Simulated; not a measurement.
# Mn3ZnC: magnetic states, part 2 of 2

The task, for Mn3ZnC: find which magnetic order is lowest.

DFT PBE, scalar-relativistic, plane waves, PAW for the base; runs at other levels say so in their headings and inputs.

## 5. Magnetic start with r2SCAN: antiferromagnetic, doubled cell, propagation vector (0, 1/2, 1/2)

input.yaml

```yaml
crystal:
  lattice:
    - [3.875537, 0.0, 0.0]
    - [0.0, 3.875537, 3.875537]
    - [0.0, 0.0, 7.751074]
  atoms:
    - { symbol: Mn, position: [0.0, 0.5, 0.0], spin: 4.0 }
    - { symbol: Mn, position: [0.5, 0.5, 0.75], spin: 4.0 }
    - { symbol: Mn, position: [0.5, 0.0, 0.25], spin: 4.0 }
    - { symbol: Zn, position: [0.0, 0.0, 0.0] }
    - { symbol: C, position: [0.5, 0.5, 0.0] }
    - { symbol: Mn, position: [0.0, 0.5, 0.5], spin: -4.0 }
    - { symbol: Mn, position: [0.5, 0.5, 0.25], spin: -4.0 }
    - { symbol: Mn, position: [0.5, 0.0, 0.75], spin: -4.0 }
    - { symbol: Zn, position: [0.0, 0.0, 0.5] }
    - { symbol: C, position: [0.5, 0.5, 0.5] }
basis:
  ecutwfc: 500
kpoints:
  mp_grid: { grid: [10, 10, 5] }
hamiltonian:
  xc: r2scan
scf:
  occupations: { method: gaussian, width: 0.1 }
  lower_state_search: "off"
output:
  forces: true
  stress: true
  eigenvalues: true
  populations: true
magnetization:
  spin_polarized: true
```

The run is started by

```console
dft run input.yaml --threads 1 --pin off --max-ram 2560MiB --backend cpu --events-out ev --progress --plain --runs-dir out
```

Log:

```text
Warning: RAYON_NUM_THREADS=1 ignored (pool sized by the plan → 1); use --threads N
Engine: dft, x86_64-unknown-linux-gnu
Pseudopotentials: kind: paw
Pseudopotential: Mn, paw, valence charge 15, recommended cutoff 500 eV (meta_gga), Mn.paw
Pseudopotential: Zn, paw, valence charge 12, recommended cutoff 500 eV (meta_gga), Zn.paw
Pseudopotential: C, paw, valence charge 4, recommended cutoff 500 eV (meta_gga), C.paw
Functional definition: r2SCAN
  parameter k0 = 0.174
  parameter k1 = 0.065
  parameter a1 = 4.9479
  exchange = r2scan_x(k0 = k0, k1 = k1, a1 = a1)
  correlation = r2scan_c
Crystal: 10 atoms, lattice volume = 116.419 Å³
Basis set: ecut = 500 eV, 2911 PW (Γ), exchange–correlation on 120×160×240 points (64 copies of the dense FFT grid, shifted against one another)
Bands: 88, of which v1, the nominal top of the filled ones, is band 61 counted from 1 (60 counted from 0)
Symmetry: 4 space group operations
Space group: Pmm2 (ITA 25), of the structure as read, at distance tolerance 4.9e-5 Å
Magnetic group: BNS 25.64 (UNI 162), of the structure as read, at distance tolerance 4.9e-5 Å
k-points: 108 of 500 (time reversal used)
Non-local potential: Mn, projectors of the file, l = 0: 3, l = 1: 2, l = 2: 3, l = 3: 1
Non-local potential: Zn, projectors of the file, l = 0: 2, l = 1: 2, l = 2: 3, l = 3: 1
Non-local potential: C, projectors of the file, l = 0: 2, l = 1: 2, l = 2: 1
PAW form: soft (Blöchl's): semilocal exchange-correlation on the pseudo side does not see the compensation charge
PAW frozen core: Mn, regenerated for the run's functional (the file was generated under x = pbe(κ = 0.804, μ = 0.2195149727645171), c = pbe(β = 0.06672455060314922))
PAW frozen core: Zn, regenerated for the run's functional (the file was generated under x = pbe(κ = 0.804, μ = 0.2195149727645171), c = pbe(β = 0.06672455060314922))
PAW frozen core: C, regenerated for the run's functional (the file was generated under x = pbe(κ = 0.804, μ = 0.2195149727645171), c = pbe(β = 0.06672455060314922))
PAW one-centre angular grid: Mn, 590 points (default); XC on 160 Gauss nodes
PAW one-centre angular grid: Zn, 590 points (default); XC on 261 of its mesh's 2673 points in the sphere
PAW one-centre angular grid: C, 302 points (default); XC on 239 of its mesh's 2573 points in the sphere
Initial density: superposition of atomic densities (chi_scale 0.1, normalization cell, long waves kept (reshape's long-wave potential 0.01 eV rms))
Starting moments: Σ|m| = 24 μB on 6 of 10 sites
Starting magnetic order: antiferromagnet; a translation exchanges its spin sublattices: spin-degenerate at every k-point
Initial wavefunctions: pseudopotential atomic-orbital guess
Functional: x = r2scan, c = r2scan; τ floored in thin density (d = 2e-4 eV/Å³)
SCF iter   1: F=-30571.183627 eV  HF=-30580.425684 eV  |F-HF|=9.24e0  |Δ(HF+E_count)|=         —  Δρ=4.48e-2 (↑4.48e-2 ↓4.48e-2)  dr2=1.24e1  dr2_τ=3.45e-1  dr2_m=7.05e-1  M=0.000 μB ∫|m|=21.485 μB  β_m=0.30  ethr=3.10e-3  ⟨swp⟩=5.0  Hψ=32357  notcnv=0  defer=482
preconditioner: auto → Kerker (q_TF=auto, 2.750 Å⁻¹)  [metal: Δε(μ)=0.001 eV  Ē_g=9.874 eV  σ=0.100 eV  W_gap=0.01  n_scr=38 (ndim 8)  ℏωp=29.6 eV  f_vac=0.000  D(μ)=8.09/eV (n_scr^D=80)]
spin=Collinear: Kerker preconditioning applied to the charge; magnetization (m = ρ↑ − ρ↓) channel mixes plain (no charge-response kernel on spin).
SCF iter   2: F=-30575.290705 eV  HF=-30579.912476 eV  |F-HF|=4.62e0  |Δ(HF+E_count)|=   5.13e-1  Δρ=3.43e-2 (↑3.43e-2 ↓3.43e-2)  dr2=6.13e0  dr2_τ=2.56e-2  dr2_m=6.27e-1  M=0.000 μB ∫|m|=21.447 μB  β_m=0.30  ethr=3.10e-3  ⟨swp⟩=2.0  Hψ=16477  notcnv=0  defer=1882
Mixer restart at iter 2: flushing history
spin-set hold released at iteration 2 (the charge has settled, or the pull on large starting moments outlasts its swing): the magnetisation degrees of freedom join the quasi-Newton model from the next iteration; the mixer history was flushed
SCF iter   3: F=-30577.140886 eV  HF=-30579.439398 eV  |F-HF|=2.30e0  |Δ(HF+E_count)|=   4.73e-1  Δρ=2.68e-2 (↑2.68e-2 ↓2.68e-2)  dr2=3.15e0  dr2_τ=1.63e-2  dr2_m=4.66e-1  M=0.000 μB ∫|m|=21.193 μB  β_m=0.30  ethr=3.10e-3  ⟨swp⟩=2.0  Hψ=12347  notcnv=0  defer=1890  κ⁻¹=1.0e0(r=1)
SCF iter   4: F=-30579.019142 eV  HF=-30579.075044 eV  |F-HF|=5.59e-2  |Δ(HF+E_count)|=   3.64e-1  Δρ=1.40e-2 (↑1.40e-2 ↓1.40e-2)  dr2=2.50e-1  dr2_τ=3.54e-3  dr2_m=1.51e-1  M=0.000 μB ∫|m|=20.472 μB  β_m=0.30  ethr=2.58e-3  ⟨swp⟩=2.5  Hψ=13139  notcnv=0  defer=1890  κ⁻¹=1.9e-3(r=2)
SCF iter   5: F=-30579.104876 eV  HF=-30579.109318 eV  |F-HF|=4.44e-3  |Δ(HF+E_count)|=   3.43e-2  Δρ=4.31e-3 (↑4.31e-3 ↓4.31e-3)  dr2=3.21e-2  dr2_τ=7.48e-4  dr2_m=1.03e-2  M=0.000 μB ∫|m|=20.076 μB  β_m=0.30  ethr=2.05e-4  ⟨swp⟩=2.1  Hψ=16491  notcnv=0  defer=1903  κ⁻¹=7.8e-4(r=3)
SCF iter   6: F=-30579.115744 eV  HF=-30579.112273 eV  |F-HF|=3.47e-3  |Δ(HF+E_count)|=   2.96e-3  Δρ=2.29e-3 (↑2.29e-3 ↓2.29e-3)  dr2=8.59e-3  dr2_τ=1.26e-4  dr2_m=1.98e-3  M=0.000 μB ∫|m|=19.978 μB  β_m=0.30  ethr=2.63e-5  ⟨swp⟩=2.0  Hψ=13252  notcnv=0  defer=1903  κ⁻¹=3.8e-4(r=4)
SCF iter   7: F=-30579.116580 eV  HF=-30579.114538 eV  |F-HF|=2.04e-3  |Δ(HF+E_count)|=   2.26e-3  Δρ=1.83e-3 (↑1.83e-3 ↓1.83e-3)  dr2=5.63e-3  dr2_τ=6.65e-5  dr2_m=1.33e-3  M=0.000 μB ∫|m|=19.968 μB  β_m=0.30  ethr=7.04e-6  ⟨swp⟩=1.2  Hψ=8080  notcnv=0  defer=1903  κ⁻¹=1.4e-4(r=5)
SCF iter   8: F=-30579.118297 eV  HF=-30579.117929 eV  |F-HF|=3.68e-4  |Δ(HF+E_count)|=   3.39e-3  Δρ=6.29e-4 (↑6.29e-4 ↓6.29e-4)  dr2=8.34e-4  dr2_τ=1.41e-5  dr2_m=1.94e-4  M=0.000 μB ∫|m|=19.903 μB  β_m=0.30  ethr=4.61e-6  ⟨swp⟩=2.0  Hψ=12145  notcnv=0  defer=1903  κ⁻¹=3.6e-5(r=6)
SCF iter   9: F=-30579.118563 eV  HF=-30579.118221 eV  |F-HF|=3.42e-4  |Δ(HF+E_count)|=   2.92e-4  Δρ=5.09e-4 (↑5.09e-4 ↓5.09e-4)  dr2=4.32e-4  dr2_τ=5.40e-6  dr2_m=1.45e-4  M=0.000 μB ∫|m|=19.895 μB  β_m=0.30  ethr=6.83e-7  ⟨swp⟩=2.1  Hψ=10098  notcnv=0  defer=1903  κ⁻¹=1.2e-5(r=7)
SCF iter  10: F=-30579.118903 eV  HF=-30579.118845 eV  |F-HF|=5.86e-5  |Δ(HF+E_count)|=   6.23e-4  Δρ=2.97e-4 (↑2.97e-4 ↓2.97e-4)  dr2=1.32e-4  dr2_τ=1.71e-6  dr2_m=4.48e-5  M=0.000 μB ∫|m|=19.874 μB  β_m=0.30  ethr=3.54e-7  ⟨swp⟩=2.0  Hψ=13998  notcnv=0  defer=1903  κ⁻¹=1.3e-6(r=8)
SCF iter  11: F=-30579.118970 eV  HF=-30579.118987 eV  |F-HF|=1.69e-5  |Δ(HF+E_count)|=   1.42e-4  Δρ=1.53e-4 (↑1.53e-4 ↓1.53e-4)  dr2=5.44e-5  dr2_τ=4.57e-7  dr2_m=9.50e-6  M=0.000 μB ∫|m|=19.862 μB  β_m=0.30  ethr=1.08e-7  ⟨swp⟩=2.0  Hψ=14543  notcnv=0  defer=1903  κ⁻¹=6.9e-7(r=8)
SCF iter  12: F=-30579.118900 eV  HF=-30579.118869 eV  |F-HF|=3.15e-5  |Δ(HF+E_count)|=   1.18e-4  Δρ=8.59e-5 (↑8.59e-5 ↓8.59e-5)  dr2=1.32e-5  dr2_τ=8.51e-8  dr2_m=1.23e-6  M=0.000 μB ∫|m|=19.858 μB  β_m=0.30  ethr=4.46e-8  ⟨swp⟩=2.0  Hψ=13646  notcnv=0  defer=1903  κ⁻¹=5.6e-6(r=8)
SCF iter  13: F=-30579.118909 eV  HF=-30579.118907 eV  |F-HF|=1.88e-6  |Δ(HF+E_count)|=   3.76e-5  Δρ=5.61e-5 (↑5.61e-5 ↓5.61e-5)  dr2=7.62e-6  dr2_τ=2.49e-8  dr2_m=4.01e-7  M=0.000 μB ∫|m|=19.857 μB  β_m=0.30  ethr=1.08e-8  ⟨swp⟩=2.1  Hψ=14350  notcnv=0  defer=1903  κ⁻¹=1.1e-5(r=8)
SCF iter  14: F=-30579.118910 eV  HF=-30579.118910 eV  |F-HF|=6.97e-7  |Δ(HF+E_count)|=   3.01e-6  Δρ=2.86e-5 (↑2.86e-5 ↓2.86e-5)  dr2=2.44e-6  dr2_τ=1.76e-8  dr2_m=2.62e-7  M=0.000 μB ∫|m|=19.857 μB  β_m=0.30  ethr=6.25e-9  ⟨swp⟩=2.0  Hψ=11604  notcnv=0  defer=1903  κ⁻¹=5.7e-5(r=8)
SCF iter  15: F=-30579.118912 eV  HF=-30579.118912 eV  |F-HF|=1.17e-7  |Δ(HF+E_count)|=   2.14e-6  Δρ=1.06e-5 (↑1.06e-5 ↓1.06e-5)  dr2=2.20e-7  dr2_τ=3.52e-9  dr2_m=3.46e-8  M=0.000 μB ∫|m|=19.856 μB  β_m=0.30  ethr=2.00e-9  ⟨swp⟩=2.2  Hψ=14324  notcnv=0  defer=1903  κ⁻¹=1.0e-5(r=8)
SCF iter  16: F=-30579.118912 eV  HF=-30579.118912 eV  |F-HF|=1.10e-7  |Δ(HF+E_count)|=   7.09e-8  Δρ=7.93e-6 (↑7.93e-6 ↓7.93e-6)  dr2=1.02e-7  dr2_τ=2.46e-9  dr2_m=2.70e-8  M=0.000 μB ∫|m|=19.856 μB  β_m=0.30  ethr=8.20e-11  ⟨swp⟩=11.8  Hψ=52868  notcnv=0  κ⁻¹=3.1e-5(r=8)
SCF iter  17: F=-30579.118912 eV  HF=-30579.118912 eV  |F-HF|=1.36e-8  |Δ(HF+E_count)|=   2.35e-7  Δρ=3.38e-6 (↑3.38e-6 ↓3.38e-6)  dr2=3.61e-8  dr2_τ=2.39e-10  dr2_m=3.28e-9  M=0.000 μB ∫|m|=19.856 μB  ethr=8.20e-11  ⟨swp⟩=6.0  Hψ=38656  notcnv=0
SCF 1 converged in 17 iterations: F = -30579.118912 eV  dr2 = 3.61e-8
this state was not tested for a lower state beside it, because the mixer in use, unlike msr1, does not test its closes by its own steps (another_mixer; see scf.mixing.algorithm and scf.lower_state_search)
SCF converged after 17 iterations
Magnetization: 0.0000 μB (61.0000 up, 61.0000 down)
Absolute magnetization: 19.8661 μB (∫|ρ↑−ρ↓|, with the PAW one-centre terms)
Spin contamination: 9.2033 ħ² per cell (⟨S²⟩ above its minimum at these occupations)
Per-site moments (μB) at R_I (Å): [(2.8990383135462854, 0.79932950625), (2.625548782936777, 0.7993295062499999), (2.625548782936776, 0.79932950625), (0.01000726129956977, 1.1304226285437395), (-0.048550436171006024, 0.7993295062499999), (-2.899038313546285, 0.79932950625), (-2.6255487829367774, 0.79932950625), (-2.625548782936776, 0.79932950625), (-0.010007261299569657, 1.1304226285437395), (0.048550436171006094, 0.7993295062499999)]
Free energy (F): -30579.118912 eV
Harris-Foulkes:  -30579.118912 eV  (|F-HF|=1.36e-8)
Internal energy: -30579.086564 eV  (E = F + TS)
E sigma→0 (E₀):  -30579.102738 eV
Entropy (-TS):   -0.032348 eV (-3.235 meV/atom)
Fermi energy:    15.476288 eV
--- Per-component energies (eV) ---
  E_band       = -1264.239102
  E_kinetic    = 2274.484733
  E_local      = -14277.446118  (includes V_loc(G=0)·N_el)
  E_nonlocal   = 2750.859423
  E_hartree    = 5918.352818
  E_xc         = -1006.701757
  E_vxc        = -1216.513191  (∫ρ·V_xc dr)
  E_paw        = -11760.132141  (= ΣΔE_a)
  E_vpaw       = -2712.670675  (= ΣTr[D̂ρ^β])
  E_aug_tail   = -0.000136  (compensation charges beyond the density's cutoff)
  E_vtau       = 80.333776  (kinetic-family band-sum trace: ∫τ·v_τ [+ j·A + Jᵃ·Aᵃ] dr)
  E_ewald      = -14476.390341
  E_core_change = -2.113044  (= ΣΔE_core)
  E_smearing   = -0.032348  (= −TS)
  E_closure    = -0.000000  (closes the sum)
  Σ components = -30579.118912   (vs F -30579.118912, Δ=0.00e0)
--- Forces (eV/Å), atoms counted from 1 ---
  atom   1  Mn     0.00000000     0.25453794     0.25453794
  atom   2  Mn     0.00000000    -0.02587547    -0.23650492
  atom   3  Mn     0.00000000    -0.23650492    -0.02587547
  atom   4  Zn     0.00000000     0.09272308     0.09272308
  atom   5  C      0.00000000    -0.08483685    -0.08483685
  atom   6  Mn     0.00000000     0.25453794     0.25453794
  atom   7  Mn    -0.00000000    -0.02587547    -0.23650492
  atom   8  Mn     0.00000000    -0.23650492    -0.02587547
  atom   9  Zn     0.00000000     0.09272308     0.09272308
  atom  10  C      0.00000000    -0.08483685    -0.08483685
  max |Σ_I F_I| component: 8.76e-5 eV/Å
--- Stress (GPa, compression-positive) ---
       10.717517       0.000000      -0.000000
        0.000000       7.963606       0.423465
       -0.000000       0.423465       7.963606
  P = ⅓ Tr σ = 8.8816 GPa (88.816 kbar)
--- Band table (eV; the first three rows and the last of 216) ---
  k-point 0 ↑: bands = ["-69.1764", "-68.9241", "-68.9095", "-64.6996", "-64.6807", "-64.4979", "-36.7368", "-36.7054", "-36.6210", "-36.5557", "-36.5233", "-36.4514", "-36.4174", "-36.2969", "-36.1553", "-32.5672", "-32.4702", "-32.2963", "-32.0901", "-32.0901", "-32.0644", "-31.9428", "-31.8906", "-31.8878", "1.2739", "3.0828", "7.6296", "7.8095", "7.8251", "7.9671", "7.9819", "7.9829", "7.9931", "8.0109", "8.0430", "8.0440", "8.1992", "8.4640", "8.5399", "9.9872", "10.2197", "11.5761", "11.7046", "11.7877", "11.8173", "12.0968", "12.1945", "12.2085", "12.2583", "12.2686", "12.2727", "12.4766", "13.0942", "13.1725", "13.4958", "13.6867", "14.0020", "14.1147", "14.6219", "15.1720", "15.2674", "15.9092", "16.0002", "16.3805", "16.5085", "16.9490", "17.3963", "17.5001", "17.8027", "17.8302", "18.0454", "18.7422", "19.1207", "19.5121", "19.5330", "19.5616", "19.9093", "21.6785", "22.1410", "22.3229", "23.0069", "23.1572", "23.4766", "23.8287", "24.3748", "24.4696", "27.7313", "27.9634"]
  k-point 1 ↑: bands = ["-69.1764", "-68.9227", "-68.9109", "-64.6978", "-64.6825", "-64.4979", "-36.7369", "-36.7052", "-36.6198", "-36.5586", "-36.5216", "-36.4473", "-36.4200", "-36.2844", "-36.1696", "-32.5567", "-32.4783", "-32.2960", "-32.0950", "-32.0855", "-32.0543", "-31.9561", "-31.8900", "-31.8879", "1.4168", "2.8684", "7.7499", "7.8409", "7.8436", "7.9202", "7.9772", "7.9864", "7.9890", "8.0026", "8.0368", "8.0400", "8.1408", "8.5604", "8.7905", "10.1144", "10.3276", "11.4175", "11.4641", "11.5775", "11.6545", "11.8361", "11.8789", "12.0380", "12.3202", "12.3698", "12.4951", "12.6293", "13.1044", "13.1523", "13.6215", "13.7149", "14.0041", "14.1607", "14.7197", "14.9602", "15.2691", "15.8224", "16.1348", "16.4810", "16.7424", "16.8230", "17.3219", "17.3850", "17.7327", "17.9191", "18.1709", "18.6848", "19.0368", "19.1563", "19.7450", "19.8953", "20.2525", "21.5869", "22.0854", "22.1817", "22.8026", "23.3395", "23.6277", "24.2228", "24.6796", "25.6180", "26.5784", "27.4345"]
  k-point 2 ↑: bands = ["-69.1764", "-68.9191", "-68.9145", "-64.6931", "-64.6872", "-64.4979", "-36.7370", "-36.7050", "-36.6176", "-36.5630", "-36.5193", "-36.4377", "-36.4273", "-36.2504", "-36.2064", "-32.5306", "-32.5007", "-32.2956", "-32.0981", "-32.0828", "-32.0264", "-31.9890", "-31.8894", "-31.8880", "1.8126", "2.3621", "7.8478", "7.8830", "7.9246", "7.9870", "7.9917", "7.9946", "8.0040", "8.0226", "8.0321", "8.0376", "8.0796", "8.4795", "9.4549", "10.4142", "10.4912", "10.6193", "10.9862", "11.0537", "11.5671", "11.7418", "11.8332", "11.9647", "12.4437", "12.4664", "12.6253", "12.8887", "12.9806", "13.0522", "13.7674", "13.7772", "14.0615", "14.3069", "14.3279", "14.8166", "15.4122", "15.7539", "16.3253", "16.5484", "16.6827", "16.9629", "16.9675", "17.4175", "17.7455", "18.0423", "18.4170", "18.5068", "18.8240", "19.0667", "20.1584", "20.4877", "20.6768", "21.3578", "21.7255", "21.7667", "22.8609", "23.9010", "24.4907", "25.0560", "25.2578", "25.2980", "26.2697", "27.4160"]
  k-point 107 ↓: bands = ["-69.1760", "-68.9241", "-68.9098", "-64.6983", "-64.6810", "-64.4988", "-36.7420", "-36.7131", "-36.5920", "-36.5618", "-36.5499", "-36.4469", "-36.4181", "-36.2823", "-36.1597", "-32.5848", "-32.4721", "-32.2561", "-32.1213", "-32.1035", "-32.0614", "-31.9464", "-31.8836", "-31.8799", "2.9604", "3.0603", "7.6764", "7.8154", "7.8255", "7.8792", "7.9942", "8.0283", "8.0318", "8.0462", "8.1159", "8.1333", "8.3790", "8.6622", "9.1637", "9.2551", "9.7539", "10.0512", "10.1234", "10.4072", "11.3889", "11.7157", "12.0222", "12.1093", "12.4402", "12.7345", "12.8648", "12.9765", "12.9829", "13.1823", "13.3992", "13.5037", "13.8482", "14.1191", "14.3653", "14.5474", "15.4343", "15.5069", "16.0074", "16.0360", "16.6201", "16.9364", "17.2077", "17.3982", "17.4182", "17.7472", "18.3396", "18.3610", "18.7575", "19.4158", "19.6935", "20.2327", "20.4697", "21.5338", "21.8803", "22.9076", "22.9816", "23.4677", "24.6996", "24.9991", "25.1725", "25.3159", "27.5864", "27.6356"]
--- Löwdin populations: 10 sites ---
  site symbol       q [e]    m [muB]
     0     Mn     14.5356     3.4372
     1     Mn     14.6106     3.1428
     2     Mn     14.6106     3.1428
     3     Zn     11.1279     0.0062
     4      C      5.0696    -0.0769
     5     Mn     14.5356    -3.4372
     6     Mn     14.6106    -3.1428
     7     Mn     14.6106    -3.1428
     8     Zn     11.1279    -0.0062
     9      C      5.0696     0.0769
  spilling = 0.017142 (of n_electrons = 122.000000)
```

Wall time 5.8 min (1 thread of AMD EPYC 7B13 (Zen 3), shared host); peak memory 1.9 GiB.

This run gives -3057.9103 eV/atom at zero smearing, pressure 8.88 GPa, largest force 0.360 eV/Å and no gap on the mesh. Site moments in spheres: Mn +2.90, Mn +2.63 (×2), Mn -2.90, Mn -2.63 (×2) μB; cell moment 0.00 μB. The log warns that the state wasn't tested for a lower one.

## 6. Which state is lowest with r2SCAN

All runs keep the base geometry. A propagation vector, in units of the reciprocal vectors, doubles the cell. Energies are extrapolated to zero smearing. The moments by site are integrated in spheres around the atoms, sized by the neighbour distance.

```tsv
start	ends	energy above the lowest (meV/atom)	site moments (μB)	gap on the mesh (eV)	pressure (GPa)	CPU time
ferromagnetic	ferromagnetic	0.00	Mn +2.86 (×3), Zn -0.15, C -0.23	metal	10.6	49 s
antiferromagnetic, doubled cell, propagation vector (0, 1/2, 1/2)	antiferromagnetic	46.7	Mn +2.90, Mn +2.63 (×2), Mn -2.90, Mn -2.63 (×2)	metal	8.9	5.8 min
no spin	non-magnetic (imposed)	553	none	metal	-20.6	16 s
```

## 7. What came out

What follows sums up all 2 parts.

| quantity | value |
| --- | --- |
| lowest state with r2SCAN | ferromagnetic; moments Mn +2.86 (×3), Zn -0.15, C -0.23 μB; metal |

The lowest state with r2SCAN is ferromagnetic, with site moments Mn +2.86 (×3), Zn -0.15, C -0.23 μB; the best antiferromagnetic state lies 46.7 meV/atom higher. Only these starts were tried, so a lower state is not ruled out. The magnetic state reached may not be the lowest one. Some metallic runs here have no spin polarisation while others do; where cell and settings agree, the difference is what magnetism gains.
